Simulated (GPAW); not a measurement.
# Cu2O (Cuprite) (Pn-3m) in GPAW: settings compared, part 2 of 3

GPAW 26.7.0. The steps go on from the part before.

**4. Dielectric tensor, PBEsol**

The input, run.py:

```python
import numpy as np
from ase.dft.bandgap import bandgap
from ase.io import read, write
from gpaw import GPAW, PW, setup_paths
from gpaw.response.df import DielectricFunction

setup_paths.insert(0, '.')

atoms = read('Cu2O.xyz')

calc = GPAW(mode=PW(650),
            xc='PBEsol',
            kpts={'size': (5, 5, 5), 'gamma': True},
            occupations={'name': 'fermi-dirac', 'width': 0.001},
            nbands=51,
            convergence={'density': 1e-06},
            maxiter=150,
            txt='gpaw.txt')
atoms.calc = calc
energy = atoms.get_potential_energy()
calc.write('gs.gpw')
write('result.traj', atoms)
print(f'Energy: {energy:.6f} eV')
print('Fermi level:', round(calc.get_fermi_level(), 4), 'eV')
print(f'Gap: {bandgap(calc)[0]:.4f} eV, direct: {bandgap(calc, direct=True)[0]:.4f} eV')

for size in [(9, 9, 9)]:
    name = 'x'.join(str(n) for n in size)
    dense = calc.fixed_density(kpts={'size': size, 'gamma': True},
                               nbands=82, convergence={'bands': 76, 'eigenstates': 1e-7},
                               update_fermi_level=True, txt=f'dense-{name}.txt')
    dense.write(f'{name}.gpw', mode='all')
    df = DielectricFunction(f'{name}.gpw', frequencies=np.array([0.0]), hilbert=False, eta=0.001,
                            ecut=80, nbands=76, intraband=False, txt=f'df-{name}.txt')
    for xc in ['RPA']:
        for direction in ['x', 'y', 'z', [0, 1, 1], [1, 0, 1], [1, 1, 0]]:
            e0, e = df.get_macroscopic_dielectric_constant(xc=xc, direction=direction)
            print(f'{name} {xc} {direction}: {e0:.4f} without, {e:.4f} with local fields')
```

The input, Cu2O.xyz:

```xyz
6
Lattice="4.2600000000 0.0000000000 0.0000000000 0.0000000000 4.2600000000 0.0000000000 0.0000000000 0.0000000000 4.2600000000" Properties=species:S:1:pos:R:3 pbc="T T T"
Cu     3.1950000000      1.0650000000      3.1950000000
Cu     3.1950000000      3.1950000000      1.0650000000
Cu     1.0650000000      3.1950000000      3.1950000000
Cu     1.0650000000      1.0650000000      1.0650000000
O      2.1300000000      2.1300000000      2.1300000000
O      0.0000000000      0.0000000000      0.0000000000
```

Potentials or basis: PAW data sets generated in the run's folder for this functional, pw.

Launch:

```bash
$ gpaw-setup -f PBEsol Cu O
$ OMP_NUM_THREADS=1 python run.py
```

gpaw.txt:

```text
__  _  _
 | _ |_)|_||  |
 |__||  | ||/\| - 26.7.0

Input parameters:
  mode=PW(ecut=650.0),
  convergence={'density': 1e-06},
  kpts=MonkhorstPack(size=(5, 5, 5), gamma=True),
  maxiter=150,
  nbands=51,
  occupations=Occupations(name='fermi-dirac', width=0.001),
  xc=XC(name='PBEsol')

Diagonalizing LCAO Hamiltonian
Converting LCAO to pw mode
    .---------.
   /|         |
  / | Cu      |
 *  |         |
 |  |  O CuCu |
 |  .---------.
 | /Cu       /
 |/         /
 O---------*

Atoms  # Å, Bohr magnetons
|   | symbol |        x |        y |        z |    initial magnetic moments |
|---|--------|----------|----------|----------|-----------------------------|
| 0 |     Cu | 3.195000 | 1.065000 | 3.195000 | ( 0.0000,  0.0000,  0.0000) |
| 1 |     Cu | 3.195000 | 3.195000 | 1.065000 | ( 0.0000,  0.0000,  0.0000) |
| 2 |     Cu | 1.065000 | 3.195000 | 3.195000 | ( 0.0000,  0.0000,  0.0000) |
| 3 |     Cu | 1.065000 | 1.065000 | 1.065000 | ( 0.0000,  0.0000,  0.0000) |
| 4 |      O | 2.130000 | 2.130000 | 2.130000 | ( 0.0000,  0.0000,  0.0000) |
| 5 |      O | 0.000000 | 0.000000 | 0.000000 | ( 0.0000,  0.0000,  0.0000) |

Unit cell  # Å
| periodic |        x |        y |        z |  lengths |    angles |
|----------|----------|----------|----------|----------|-----------|
|      yes | 4.260000 | 0.000000 | 0.000000 | 4.260000 | 90.000000 |
|      yes | 0.000000 | 4.260000 | 0.000000 | 4.260000 | 90.000000 |
|      yes | 0.000000 | 0.000000 | 4.260000 | 4.260000 | 90.000000 |

Number of symmetries: 24
Symmetry operations  # r_c * U_cc + t_c -> r_c
|    | kind |            matrix            |
|----|------|------------------------------|
|  0 |  E   |  1, 0, 0,  0, 1, 0,  0, 0, 1 |
|  1 |  σ   |  1, 0, 0,  0, 0, 1,  0, 1, 0 |
|  2 |  σ   |  1, 0, 0,  0, 0,-1,  0,-1, 0 |
|  3 |  C2  |  1, 0, 0,  0,-1, 0,  0, 0,-1 |
|  4 |  σ   |  0, 1, 0,  1, 0, 0,  0, 0, 1 |
|  5 |  C3  |  0, 1, 0,  0, 0, 1,  1, 0, 0 |
|  6 |  C3  |  0, 1, 0,  0, 0,-1, -1, 0, 0 |
|  7 |  S4  |  0, 1, 0, -1, 0, 0,  0, 0,-1 |
|  8 |  C3  |  0, 0, 1,  1, 0, 0,  0, 1, 0 |
|  9 |  σ   |  0, 0, 1,  0, 1, 0,  1, 0, 0 |
| 10 |  S4  |  0, 0, 1,  0,-1, 0, -1, 0, 0 |
| 11 |  C3  |  0, 0, 1, -1, 0, 0,  0,-1, 0 |
| 12 |  C3  |  0, 0,-1,  1, 0, 0,  0,-1, 0 |
| 13 |  σ   |  0, 0,-1,  0, 1, 0, -1, 0, 0 |
| 14 |  S4  |  0, 0,-1,  0,-1, 0,  1, 0, 0 |
| 15 |  C3  |  0, 0,-1, -1, 0, 0,  0, 1, 0 |
| 16 |  S4  |  0,-1, 0,  1, 0, 0,  0, 0,-1 |
| 17 |  C3  |  0,-1, 0,  0, 0, 1, -1, 0, 0 |
[... 71 lines left out ...]
    |    s |        |      22.604 |    1.164 |
    |    p |        |      26.574 |    1.164 |
    |    d |        |      22.151 |    1.058 |

    Using partial waves for Cu as LCAO basis

  O:
    name:    Oxygen
    Z:       8.0
    valence: 6
    core:    2
    charge:  0.0  # [|e|]
    compensation charges:
      type: gauss
      rc: 0.21  # [Å]
      lmax: 2
    cutoffs:
      filter: 1.17  # [Å]
      core: 0.83  # [Å]
    projectors
    | kind |    occ | energy [eV] | rcut [Å] |
    |------|--------|-------------|----------|
    |   2s |  2.000 |     -23.808 |    0.688 |
    |   2p |  4.000 |      -8.972 |    0.598 |
    |    s |        |       3.404 |    0.688 |
    |    p |        |      18.239 |    0.598 |
    |    d |        |       0.000 |    0.619 |

    Using partial waves for O as LCAO basis

Reference energy: -184005.855833  # eV

eigensolver:
  PPCG
  Converge bands: occupied
  niter=2

density mixing:
  MSR1-Mixer
  Pratt-step length: 0.05
  Maximum mixing coefficient: 0.75
  Old densities: 10
  SVD Regularization: 0.005
  Good broyden scale: 1.0
  Trust region scale: 1.0
  Backstep threshold: 4.0
  History deletion threshold: 6.0
  Fourier metric: weight=20.0, sigma=0.015

occupation numbers:
  Fermi-Dirac:
    width: 0.0010  # eV

poisson solver:
  ecut: 5200.0  # eV

xc functional:
  name: PBEsol with 2 nearest neighbor stencil

convergence criteria:
- Maximum integral of absolute [dens]ity change: 1e-06 electrons / valence electron
- Maximum [total energy] change in last 3 cyles: 0.0005 eV / valence electron
- Maximum integral of absolute [eigenst]ate change: 4e-08 eV^2 / valence electron
maximum number of iterations: 150

SCF iterations
|iter     | |      energy | eigst |  dens |
|---------|-|-------------|-------|-------|
|iter:   1| |  -35.756367 | +0.30 |       |
|iter:   2| |  -33.322782 | -1.56 | -0.96 |
|iter:   3| |  -29.913884 | -1.20 | -1.07 |
|iter:   4| |  -29.854870 | -3.15 | -1.73 |
|iter:   5| |  -29.816175 | -3.61 | -1.89 |
|iter:   6| |  -29.814166 | -4.49 | -2.51 |
|iter:   7| |  -29.814157c| -5.65 | -3.12 |
|iter:   8| |  -29.814164c| -5.81 | -3.67 |
|iter:   9| |  -29.814153c| -6.53 | -3.94 |
|iter:  10| |  -29.814153c| -8.52c| -4.51 |
|iter:  11| |  -29.814153c| -7.59c| -4.71 |
|iter:  12| |  -29.814153c| -8.67c| -5.71 |
|iter:  13| |  -29.814153c| -9.41c| -6.15c|

Converged in 13 steps
Energy contributions relative to reference atoms: (reference = -184005.855833)

Energy contributions:
  Kinetic:         -17.524027
  Coulomb:           6.590096
  Zero:              0.602763
  External:          0.000000
  Xc:              -19.482985
  Entropy:          -0.000000
  Spinorbit:         0.000000
  ----------------------------
  Free energy:     -29.814153
  Extrapolated:    -29.814153

dipole moment: (-11.947104, -11.947104, -11.947104)  # |e|*Ang

Fermi level: 5.507
Eigenvalues  # (at kpt = [0.000, 0.000, 0.000])
| band index |      eig [eV] | occ [0-2] |
|------------|---------------|-----------|
|          0 |       -14.886 |     2.000 |
|        ... |               |           |
|         20 |         3.412 |     2.000 |
|         21 |         3.412 |     2.000 |
|         22 |         3.605 |     2.000 |
|         23 |         3.605 |     2.000 |
|         24 |         3.605 |     2.000 |
|         25 |         5.176 |     2.000 |
[... 8 lines left out ...]
|         34 |        14.446 |     0.000 |
|         35 |        14.446 |     0.000 |
|        ... |               |           |
|         50 |        28.391 |     0.000 |

Gap: 0.509 eV
Transition (v -> c):
  (s=0, k=0, n=27, [0.00, 0.00, 0.00]) -> (s=0, k=0, n=28, [0.00, 0.00, 0.00])
No difference between direct/indirect transitions
# Writing to gs.gpw (mode='')
```

It took 4.8 min on 1 thread of Arm Neoverse V2, shared host; peak memory 0.55 GiB.

What came out:

```
Free energy                             : -29.8142 eV
Band gap on the k mesh                  : 0.51 eV, direct
Electronic dielectric tensor (diagonal) : 9.14
```

Electronic dielectric tensor:
```
9.14 0.00 0.00
0.00 9.14 0.00
0.00 0.00 9.14
```

Caveat: the gap is small at this level, which inflates the dielectric constant; the long-wavelength limit can be off by several per cent where d states take part; an odd mesh through Γ misses points on the zone boundary, where band edges often lie.

**5. Dielectric tensor, PBE**

This run uses another cell than the first one, of 12.11 Å³/atom, 0.940 times its volume.

Changes to run.py since step 4:

```diff
@@ -1,13 +1,22 @@
 import numpy as np
+from ase import Atoms
 from ase.dft.bandgap import bandgap
-from ase.io import read, write
-from gpaw import GPAW, PW, setup_paths
+from ase.io import write
+from gpaw import GPAW, PW
 from gpaw.response.df import DielectricFunction
 
-setup_paths.insert(0, '.')
+atoms = Atoms(['Cu', 'Cu', 'Cu', 'Cu', 'O', 'O'],
+              cell=[[4.1730368231, 0.0, 0.0],
+                    [0.0, 4.1730368231, 0.0],
+                    [0.0, 0.0, 4.1730368231]],
+              scaled_positions=[[0.75, 0.25, 0.75],
+                                [0.75, 0.75, 0.25],
+                                [0.25, 0.75, 0.75],
+                                [0.25, 0.25, 0.25],
+                                [0.5, 0.5, 0.5],
+                                [0.0, 0.0, 0.0]],
+              pbc=True)
 
-atoms = read('Cu2O.xyz')
-
-calc = GPAW(mode=PW(650),
-            xc='PBEsol',
+calc = GPAW(mode=PW(550),
+            xc='PBE',
             kpts={'size': (5, 5, 5), 'gamma': True},
```

Potentials or basis: GPAW PAW data sets (gpaw-data 1.2.1), pw.

Launch:

```bash
$ OMP_NUM_THREADS=1 python run.py
```

gpaw.txt:

```text
__  _  _
 | _ |_)|_||  |
 |__||  | ||/\| - 26.7.0

Input parameters:
  mode=PW(ecut=550.0),
  convergence={'density': 1e-06},
  kpts=MonkhorstPack(size=(5, 5, 5), gamma=True),
  maxiter=150,
  nbands=51,
  occupations=Occupations(name='fermi-dirac', width=0.001),
  xc=XC(name='PBE')

Diagonalizing LCAO Hamiltonian
Converting LCAO to pw mode
    .---------.
   /|         |
  / | Cu      |
 *  |    Cu   |
 |  |  O   Cu |
 |  .---------.
 | /Cu       /
 |/         /
 O---------*

Atoms  # Å, Bohr magnetons
|   | symbol |        x |        y |        z |    initial magnetic moments |
|---|--------|----------|----------|----------|-----------------------------|
| 0 |     Cu | 3.129778 | 1.043259 | 3.129778 | ( 0.0000,  0.0000,  0.0000) |
| 1 |     Cu | 3.129778 | 3.129778 | 1.043259 | ( 0.0000,  0.0000,  0.0000) |
| 2 |     Cu | 1.043259 | 3.129778 | 3.129778 | ( 0.0000,  0.0000,  0.0000) |
| 3 |     Cu | 1.043259 | 1.043259 | 1.043259 | ( 0.0000,  0.0000,  0.0000) |
| 4 |      O | 2.086518 | 2.086518 | 2.086518 | ( 0.0000,  0.0000,  0.0000) |
| 5 |      O | 0.000000 | 0.000000 | 0.000000 | ( 0.0000,  0.0000,  0.0000) |

Unit cell  # Å
| periodic |        x |        y |        z |  lengths |    angles |
|----------|----------|----------|----------|----------|-----------|
|      yes | 4.173037 | 0.000000 | 0.000000 | 4.173037 | 90.000000 |
|      yes | 0.000000 | 4.173037 | 0.000000 | 4.173037 | 90.000000 |
|      yes | 0.000000 | 0.000000 | 4.173037 | 4.173037 | 90.000000 |

Number of symmetries: 24
Symmetry operations  # r_c * U_cc + t_c -> r_c
|    | kind |            matrix            |
|----|------|------------------------------|
|  0 |  E   |  1, 0, 0,  0, 1, 0,  0, 0, 1 |
|  1 |  σ   |  1, 0, 0,  0, 0, 1,  0, 1, 0 |
|  2 |  σ   |  1, 0, 0,  0, 0,-1,  0,-1, 0 |
|  3 |  C2  |  1, 0, 0,  0,-1, 0,  0, 0,-1 |
|  4 |  σ   |  0, 1, 0,  1, 0, 0,  0, 0, 1 |
|  5 |  C3  |  0, 1, 0,  0, 0, 1,  1, 0, 0 |
|  6 |  C3  |  0, 1, 0,  0, 0,-1, -1, 0, 0 |
|  7 |  S4  |  0, 1, 0, -1, 0, 0,  0, 0,-1 |
|  8 |  C3  |  0, 0, 1,  1, 0, 0,  0, 1, 0 |
|  9 |  σ   |  0, 0, 1,  0, 1, 0,  1, 0, 0 |
| 10 |  S4  |  0, 0, 1,  0,-1, 0, -1, 0, 0 |
| 11 |  C3  |  0, 0, 1, -1, 0, 0,  0,-1, 0 |
| 12 |  C3  |  0, 0,-1,  1, 0, 0,  0,-1, 0 |
| 13 |  σ   |  0, 0,-1,  0, 1, 0, -1, 0, 0 |
| 14 |  S4  |  0, 0,-1,  0,-1, 0,  1, 0, 0 |
| 15 |  C3  |  0, 0,-1, -1, 0, 0,  0, 1, 0 |
| 16 |  S4  |  0,-1, 0,  1, 0, 0,  0, 0,-1 |
| 17 |  C3  |  0,-1, 0,  0, 0, 1, -1, 0, 0 |
| 18 |  C3  |  0,-1, 0,  0, 0,-1,  1, 0, 0 |
| 19 |  σ   |  0,-1, 0, -1, 0, 0,  0, 0, 1 |
| 20 |  C2  | -1, 0, 0,  0, 1, 0,  0, 0,-1 |
| 21 |  S4  | -1, 0, 0,  0, 0, 1,  0,-1, 0 |
| 22 |  S4  | -1, 0, 0,  0, 0,-1,  0, 1, 0 |
| 23 |  C2  | -1, 0, 0,  0,-1, 0,  0, 0, 1 |

BZ-sampling:
  Number of BZ points: 125
  Number of IBZ points: 10

  Monkhorst-Pack size: [5, 5, 5]
  Monkhorst-Pack shift: [0, 0, 0]

K-points  # in reciprocal-cell coordinates
|   |                                coordinates |     weight |
|---|--------------------------------------------|------------|
| 0 | (  0.00000000,   0.00000000,   0.00000000) | 0.00800000 |
| 1 | (  0.20000000,   0.00000000,   0.00000000) | 0.04800000 |
| 2 | (  0.20000000,   0.20000000,   0.00000000) | 0.09600000 |
| 3 | (  0.20000000,   0.20000000,   0.20000000) | 0.06400000 |
| 4 | (  0.40000000,   0.00000000,   0.00000000) | 0.04800000 |
| 5 | (  0.40000000,   0.20000000,   0.00000000) | 0.19200000 |
| 6 | (  0.40000000,   0.20000000,   0.20000000) | 0.19200000 |
| 7 | (  0.40000000,   0.40000000,   0.00000000) | 0.09600000 |
| 8 | (  0.40000000,   0.40000000,   0.20000000) | 0.19200000 |
| 9 | (  0.40000000,   0.40000000,   0.40000000) | 0.06400000 |

Plane wave coefficients: 2146
Cutoff: 550.0 eV

Spin-components: 1 (collinear spins)
Bands:           51
Projectors:      34
Spin-degeneracy: 2
Datatype:        complex128

Parallelization:
  kpt:    1
  domain: 1
  band:   1

Density:
  Valence electrons: 56.0
  Components: 1
  Grid points: [24 24 24]
  Charge: 0.0  # |e|

Potential:
  Grid points: [24 24 24]

species:
  Cu:
    name:    Copper
    Z:       29.0
    valence: 11
    core:    18
    charge:  0.0  # [|e|]
    compensation charges:
      type: gauss
      rc: 0.33  # [Å]
      lmax: 2
    cutoffs:
      filter: 2.06  # [Å]
      core: 2.43  # [Å]
    projectors
    | kind |    occ | energy [eV] | rcut [Å] |
    |------|--------|-------------|----------|
    |   4s |  1.000 |      -4.609 |    1.164 |
    |   4p |  0.000 |      -0.698 |    1.164 |
    |   3d | 10.000 |      -5.039 |    1.058 |
    |    s |        |      22.603 |    1.164 |
    |    p |        |      26.513 |    1.164 |
    |    d |        |      22.172 |    1.058 |

    Using partial waves for Cu as LCAO basis

  O:
    name:    Oxygen
    Z:       8.0
    valence: 6
    core:    2
    charge:  0.0  # [|e|]
    compensation charges:
      type: gauss
      rc: 0.21  # [Å]
      lmax: 2
    cutoffs:
      filter: 1.17  # [Å]
      core: 0.83  # [Å]
    projectors
    | kind |    occ | energy [eV] | rcut [Å] |
    |------|--------|-------------|----------|
    |   2s |  2.000 |     -23.961 |    0.688 |
    |   2p |  4.000 |      -9.029 |    0.598 |
    |    s |        |       3.251 |    0.688 |
    |    p |        |      18.182 |    0.598 |
    |    d |        |       0.000 |    0.619 |

    Using partial waves for O as LCAO basis

Reference energy: -184167.511967  # eV

eigensolver:
  PPCG
  Converge bands: occupied
  niter=2

density mixing:
  MSR1-Mixer
  Pratt-step length: 0.05
  Maximum mixing coefficient: 0.75
  Old densities: 10
  SVD Regularization: 0.005
  Good broyden scale: 1.0
  Trust region scale: 1.0
  Backstep threshold: 4.0
  History deletion threshold: 6.0
  Fourier metric: weight=20.0, sigma=0.015

occupation numbers:
  Fermi-Dirac:
    width: 0.0010  # eV

poisson solver:
  ecut: 4400.0  # eV

xc functional:
  name: PBE with 2 nearest neighbor stencil

convergence criteria:
- Maximum integral of absolute [dens]ity change: 1e-06 electrons / valence electron
- Maximum [total energy] change in last 3 cyles: 0.0005 eV / valence electron
- Maximum integral of absolute [eigenst]ate change: 4e-08 eV^2 / valence electron
maximum number of iterations: 150

SCF iterations
|iter     | |      energy | eigst |  dens |
|---------|-|-------------|-------|-------|
|iter:   1| |  -32.571174 | +0.24 |       |
|iter:   2| |  -30.246110 | -1.63 | -0.97 |
|iter:   3| |  -26.671056 | -1.24 | -1.08 |
|iter:   4| |  -26.599360 | -2.99 | -1.73 |
|iter:   5| |  -26.565552 | -3.51 | -1.89 |
|iter:   6| |  -26.563274 | -4.29 | -2.43 |
|iter:   7| |  -26.563290c| -5.71 | -3.15 |
|iter:   8| |  -26.563297c| -5.77 | -3.67 |
|iter:   9| |  -26.563289c| -6.62 | -3.98 |
|iter:  10| |  -26.563289c| -8.50c| -4.54 |
|iter:  11| |  -26.563289c| -8.57c| -4.70 |
|iter:  12| |  -26.563289c| -9.73c| -5.79 |
|iter:  13| |  -26.563289c|-10.00c| -6.14c|

Converged in 13 steps
Energy contributions relative to reference atoms: (reference = -184167.511967)

Energy contributions:
  Kinetic:           4.110275
  Coulomb:         -10.394819
  Zero:              0.387815
  External:          0.000000
  Xc:              -20.666560
  Entropy:          -0.000000
  Spinorbit:         0.000000
  ----------------------------
  Free energy:     -26.563289
  Extrapolated:    -26.563289

dipole moment: (-11.708650, -11.708650, -11.708650)  # |e|*Ang

Fermi level: 6.639
Eigenvalues  # (at kpt = [0.000, 0.000, 0.000])
| band index |      eig [eV] | occ [0-2] |
|------------|---------------|-----------|
|          0 |       -14.570 |     2.000 |
|        ... |               |           |
|         20 |         4.167 |     2.000 |
|         21 |         4.167 |     2.000 |
|         22 |         4.387 |     2.000 |
|         23 |         4.387 |     2.000 |
|         24 |         4.387 |     2.000 |
|         25 |         6.118 |     2.000 |
|         26 |         6.118 |     2.000 |
|         27 |         6.118 |     2.000 |
|         28 |         6.806 |     0.000 |
|         29 |         7.116 |     0.000 |
|         30 |         7.116 |     0.000 |
|         31 |        14.437 |     0.000 |
|         32 |        14.437 |     0.000 |
|         33 |        14.437 |     0.000 |
|         34 |        15.620 |     0.000 |
|         35 |        15.620 |     0.000 |
|        ... |               |           |
|         50 |        30.175 |     0.000 |

Gap: 0.688 eV
Transition (v -> c):
  (s=0, k=0, n=27, [0.00, 0.00, 0.00]) -> (s=0, k=0, n=28, [0.00, 0.00, 0.00])
No difference between direct/indirect transitions
# Writing to gs.gpw (mode='')
```

It took 4.4 min on 1 thread of Arm Neoverse V1, shared host; peak memory 0.45 GiB.

Results:

```
Free energy                             : -26.5633 eV
Band gap on the k mesh                  : 0.69 eV, direct
Electronic dielectric tensor (diagonal) : 9.89
```

Electronic dielectric tensor:
```
9.89 0.00 0.00
0.00 9.89 0.00
0.00 0.00 9.89
```

Caveat: the gap is small at this level, which inflates the dielectric constant; the long-wavelength limit can be off by several per cent where d states take part; an odd mesh through Γ misses points on the zone boundary, where band edges often lie.

[end of part 2 of 3]
